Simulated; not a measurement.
The cell is COD entry 1538449, as deposited and not checked against the literature; nothing was relaxed. Its inner coordinates are ideal values, not refined ones.

Input and log of a run on ZnCl2: DFT, PBE, all-electron LAPW, scalar-relativistic.

```yaml
crystal:
  lattice:
    - [-2.699, 2.699, 5.165]
    - [2.699, -2.699, 5.165]
    - [2.699, 2.699, -5.165]
  atoms:
    - { symbol: Zn, position: [0.0, 0.0, 0.0] }
    - { symbol: Zn, position: [0.75, 0.25, 0.5] }
    - { symbol: Cl, position: [0.375, 0.375, 0.5] }
    - { symbol: Cl, position: [0.625, 0.125, 0.0] }
    - { symbol: Cl, position: [0.875, 0.875, 0.5] }
    - { symbol: Cl, position: [0.125, 0.625, 0.0] }
kpoints:
  mp_grid: { grid: [5, 5, 6] }
  band_path:
    path:
      - [0.0, 0.0, 0.0]
      - [0.0, 0.0, 0.5]
      - [0.25, 0.25, 0.25]
      - [0.0, 0.5, 0.0]
      - [0.0, 0.0, 0.0]
      - [0.5, 0.5, -0.5]
      - [0.3182661053, 0.6817338947, -0.3182661053]
      - [-0.3182661053, 0.3182661053, 0.3182661053]
      - [0.0, 0.0, 0.0]
    npoints: 8
scf:
  occupations: { method: fermi_dirac, width: 0.03 }
hamiltonian:
  xc: pbe
  pseudopotentials: { kind: all_electron, lapw: { basis_error: 0.0005 } }
output:
  forces: true
  stress: true
  eigenvalues: true
  populations: true
  dos: { projected: true, de: 0.2, e_range: [-14, 8] }
```

Output:

```
Warning: crystal.symmetry: narrowed to the stabiliser of the k-point mesh — unitary ops 8 → 2; excluded 6 operations that carry a point of the 5×5×6 mesh (shift [0, 0, 0]) off the mesh (the run samples exactly the mesh kpoints.mp_grid names, as under crystal.symmetry.detect: false, and its converged state has the mesh's symmetry, not the crystal's; ε∞, the Born charges and the force constants of a linear response (`dielectric:` by the response, `phonons.method: dfpt`) are averaged over those of the crystal's operations that the state keeps within a tolerance, where `mesh_tensors`, `unaveraged_element` or `gamma_mean_max_change_ev_ang2` stands beside them; a row that `dielectric.field_direction` solves alone is averaged likewise, with nothing beside; a Γ-centred mesh of equal divisions is mapped onto itself by every operation and keeps the whole group, as does a half-shifted one under kpoints.further_shifts: images)
Zn: projections on atomic orbitals take those of the free atom 1s2 2s2 2p6 3s2 3p6 3d10 4s2, of charge +0.00 (hamiltonian.pseudopotentials.projection_atoms)
Cl: projections on atomic orbitals take those of the free atom 1s2 2s2 2p6 3s2 3p5, of charge +0.00 (hamiltonian.pseudopotentials.projection_atoms)
LAPW: plane waves up to 9.144 Å⁻¹, error target 5.0e-4 eV per atom; small_component_spin mean_spin; Cl in spheres of 1.031 Å, 15 of its electrons in bands, Dirac shells []; Zn in spheres of 1.274 Å, 20 of its electrons in bands, Dirac shells []
Engine: dft
Pseudopotentials: kind: all_electron
Pseudopotential: Zn, LAPW, valence charge 20, Koelling and Harmon's equation, gaussian nucleus
Pseudopotential: Cl, LAPW, valence charge 15, Koelling and Harmon's equation, gaussian nucleus
Functional definition: PBE
  parameter kappa = 0.804
  parameter beta = 0.06672455060314922
  exchange = pbe_x(kappa = kappa, mu = beta*pi^2/3)
  correlation = pbe_c(beta = beta)
Crystal: 6 atoms, lattice volume = 150.500 Å³
Basis set: ecut = 318.5752773061324 eV, 1935 PW (Γ), FFT grids on a1+a3, a2+a3, a3, exchange–correlation at level 2
Bands: 60, of which v1, the nominal top of the filled ones, is band 50 counted from 1 (49 counted from 0)
Symmetry: 2 space group operations
k-points: 48 of 150 (time reversal used)
Non-local potential: Zn, projectors of the file, none
Non-local potential: Cl, projectors of the file, none
Initial density: superposition of atomic densities (chi_scale 0.1, normalization cell, long waves kept (reshape's long-wave potential 0.14 eV rms))
Initial wavefunctions: plane waves of lowest kinetic energy (no species holds an atomic orbital)
Functional: x = pbe(κ = 0.804, μ = 0.2195149727645171), c = pbe(β = 0.06672455060314922)
iter 1 solved again at ethr=2.90e-3 eV; its pass at ethr=1.00e-1 eV (dr2=2.90e0 eV) is discarded
SCF iter   1: F=—  HF=-147986.177747 eV  |F-HF|=—  |Δ(HF+E_count)|=         —  Δρ=3.07e-2  dr2=2.90e0  ethr=2.90e-3  ⟨swp⟩=2.0  Hψ=19697  notcnv=0
preconditioner: auto → Resta (q_TF=auto, 2.549 Å⁻¹)  ε∞=4.0  [insulator: Δε(μ)=4.255 eV  Ē_g=12.579 eV  σ=0.030 eV  W_gap=1.00  n_scr=36 (ndim 8)  ℏωp=21.8 eV  f_vac=0.255  D(μ)=0.00/eV (n_scr^D=0)  ε∞_Penn≈4.0]
SCF iter   2: F=—  HF=-147985.187587 eV  |F-HF|=—  |Δ(HF+E_count)|=   9.90e-1  Δρ=1.32e-2  dr2=4.79e-1  ethr=2.90e-3  ⟨swp⟩=3.0  Hψ=8617  notcnv=0
SCF iter   3: F=—  HF=-147985.114141 eV  |F-HF|=—  |Δ(HF+E_count)|=   7.34e-2  Δρ=7.84e-3  dr2=1.81e-1  ethr=4.79e-4  ⟨swp⟩=2.0  Hψ=8161  notcnv=0
SCF iter   4: F=—  HF=-147985.027564 eV  |F-HF|=—  |Δ(HF+E_count)|=   8.66e-2  Δρ=3.79e-3  dr2=3.02e-2  ethr=1.81e-4  ⟨swp⟩=3.0  Hψ=8340  notcnv=0
iter 5 solved again at ethr=2.27e-6 eV; its pass at ethr=3.02e-5 eV (dr2=2.27e-3 eV) is discarded
SCF iter   5: F=—  HF=-147985.033623 eV  |F-HF|=—  |Δ(HF+E_count)|=         —  Δρ=1.07e-3  dr2=2.26e-3  ethr=2.27e-6  ⟨swp⟩=2.0  Hψ=14016  notcnv=0
the basis was enlarged: its passes take 582.0 KiB over the memory plan, 2 of 2 planned eigensolver slots
SCF iter   6: F=—  HF=-147985.035873 eV  |F-HF|=—  |Δ(HF+E_count)|=   2.25e-3  Δρ=2.65e-4  dr2=1.89e-4  ethr=2.26e-6  ⟨swp⟩=3.0  Hψ=8406  notcnv=0
SCF iter   7: F=—  HF=-147985.036237 eV  |F-HF|=—  |Δ(HF+E_count)|=   3.64e-4  Δρ=7.26e-5  dr2=1.31e-5  ethr=1.89e-7  ⟨swp⟩=3.0  Hψ=8390  notcnv=0
SCF iter   8: F=—  HF=-147985.036273 eV  |F-HF|=—  |Δ(HF+E_count)|=   3.54e-5  Δρ=1.65e-5  dr2=5.89e-7  ethr=1.31e-8  ⟨swp⟩=3.0  Hψ=8579  notcnv=0
SCF iter   9: F=-147985.036274 eV  HF=-147985.036274 eV  |F-HF|=1.09e-7  |Δ(HF+E_count)|=   9.12e-7  Δρ=6.23e-6  dr2=8.01e-8  ethr=5.89e-10  ⟨swp⟩=3.0  Hψ=8404  notcnv=0
SCF 1 converged in 9 iterations: F = -147985.036274 eV  dr2 = 8.01e-8
NSCF: frozen V_eff on 65 k-points
SCF converged after 9 iterations
Free energy (F): -147985.036274 eV
Harris-Foulkes:  -147985.036274 eV  (|F-HF|=1.09e-7)
Internal energy: -147985.036274 eV  (E = F + TS)
E sigma→0 (E₀):  -147985.036274 eV
Fermi energy:    4.430273 eV
--- Per-component energies (eV) ---
  E_band       = -7778.822679
  E_kinetic    = 150043.858873
  E_xc         = -6970.342098
  E_electrostatic = -291058.553049  (all electrons and nuclei)
  E_smearing   = -0.000000  (= −TS)
  E_closure    = 0.000000  (closes the sum)
  E_atoms      = -147968.736002  (free atoms, spherical and without spin; not in F)
  Σ components = -147985.036274   (vs F -147985.036274, Δ=0.00e0)
  Basis errors (estimates in eV, not in F): energy 2.7e-4 per atom: plane waves 2.4e-4 (1.4e-4 summed), levels above the bands 4.2e-126, relativity 2.2e-8, radial functions 2.1e-5, core shells 3.9e-10; eigenvalues (radial functions only) 5.6e-7; not estimated: angular momenta, meshes, grids; target (lapw.basis_error) 5.0e-4; muffin-tin radii Cl 1.031 Å, Zn 1.274 Å
--- Forces (eV/Å), atoms counted from 1 ---
  atom   1  Zn    -0.00000084    -0.00000043    -0.00000084
  atom   2  Zn    -0.00000043    -0.00000084    -0.00000084
  atom   3  Cl    -0.18130460     0.00000074     0.00000022
  atom   4  Cl     0.00000014     0.18130559     0.00000062
  atom   5  Cl     0.18130559     0.00000014     0.00000062
  atom   6  Cl     0.00000074    -0.18130460     0.00000022
  max |Σ_I F_I| component: 6.07e-7 eV/Å
--- Stress (GPa, compression-positive) ---
        0.473929       0.000003       0.000010
        0.000003       0.473929       0.000010
        0.000010       0.000010       0.632896
  P = ⅓ Tr σ = 0.5269 GPa (5.269 kbar)
--- Band table (eV; the first three rows and the last of 48) ---
  k-point 0: bands = ["-241.8837", "-241.8837", "-241.8837", "-241.8837", "-180.8574", "-180.8574", "-180.8574", "-180.8574", "-180.8050", "-180.8050", "-180.8049", "-180.8049", "-180.7276", "-180.7276", "-180.7276", "-180.7276", "-121.2553", "-121.2553", "-75.4361", "-75.4361", "-75.4360", "-75.4360", "-75.4319", "-75.4318", "-11.4442", "-10.7843", "-10.7843", "-10.7414", "-2.7887", "-2.6628", "-2.6628", "-2.5278", "-2.4392", "-2.3171", "-2.2497", "-2.2442", "-2.2442", "-2.1903", "-1.6761", "-0.3085", "0.3385", "0.3385", "0.6183", "0.6196", "1.0867", "1.4251", "1.4251", "2.4039", "2.4039", "2.4636", "6.3688", "8.6197", "8.8004", "10.2967", "10.2967", "12.0106", "12.0106", "12.1194", "12.2508", "12.6518"]
  k-point 1: bands = ["-241.8837", "-241.8837", "-241.8837", "-241.8837", "-180.8574", "-180.8574", "-180.8574", "-180.8574", "-180.8050", "-180.8050", "-180.8049", "-180.8049", "-180.7276", "-180.7276", "-180.7276", "-180.7276", "-121.2553", "-121.2553", "-75.4361", "-75.4361", "-75.4360", "-75.4360", "-75.4319", "-75.4318", "-11.3703", "-10.8235", "-10.8173", "-10.7495", "-2.7800", "-2.6704", "-2.6697", "-2.5152", "-2.4242", "-2.3376", "-2.2826", "-2.2629", "-2.2186", "-2.1887", "-1.6047", "-0.6210", "0.2014", "0.4536", "0.5680", "0.9549", "1.2116", "1.5508", "1.5610", "1.9965", "2.2968", "2.3633", "6.8841", "8.6405", "9.2992", "10.3407", "10.5552", "11.1628", "11.6698", "12.3061", "12.8038", "12.9208"]
  k-point 2: bands = ["-241.8837", "-241.8837", "-241.8837", "-241.8837", "-180.8574", "-180.8574", "-180.8574", "-180.8574", "-180.8050", "-180.8050", "-180.8049", "-180.8049", "-180.7276", "-180.7276", "-180.7276", "-180.7276", "-121.2553", "-121.2553", "-75.4361", "-75.4361", "-75.4360", "-75.4360", "-75.4319", "-75.4319", "-11.1870", "-10.9054", "-10.8778", "-10.7971", "-2.7541", "-2.6892", "-2.6615", "-2.5137", "-2.3934", "-2.3695", "-2.3075", "-2.2795", "-2.2228", "-2.2006", "-1.5400", "-1.1036", "0.1826", "0.4198", "0.5053", "1.3395", "1.4681", "1.6540", "1.8447", "1.9499", "2.0023", "2.2517", "7.5587", "8.2934", "10.0054", "10.1696", "11.1250", "11.1305", "11.8645", "12.0269", "12.5538", "12.9868"]
  k-point 47: bands = ["-241.8837", "-241.8837", "-241.8837", "-241.8837", "-180.8574", "-180.8574", "-180.8574", "-180.8574", "-180.8050", "-180.8050", "-180.8049", "-180.8049", "-180.7276", "-180.7276", "-180.7276", "-180.7276", "-121.2553", "-121.2553", "-75.4361", "-75.4361", "-75.4360", "-75.4360", "-75.4319", "-75.4319", "-11.0928", "-11.0928", "-10.8018", "-10.8018", "-2.7313", "-2.7313", "-2.6244", "-2.6244", "-2.4883", "-2.4883", "-2.3583", "-2.3583", "-2.2297", "-2.2297", "-0.9216", "-0.9216", "0.7021", "0.7021", "1.0779", "1.0779", "1.2855", "1.2855", "1.7006", "1.7006", "2.0026", "2.0026", "7.9754", "7.9754", "8.8528", "8.8528", "10.0402", "10.0402", "12.1373", "12.1373", "13.1704", "13.1704"]
--- Löwdin populations: 6 sites ---
  site symbol       q [e]
     0     Zn     28.6617
     1     Zn     28.6617
     2     Cl     17.5649
     3     Cl     17.5649
     4     Cl     17.5649
     5     Cl     17.5649
  spilling = 0.003258 (of n_electrons = 128.000000)
```

Time and hardware: the run behind this (6 atoms in its input) took 1.9 min of wall time on 2 threads (processor not recorded). The program was a development build.
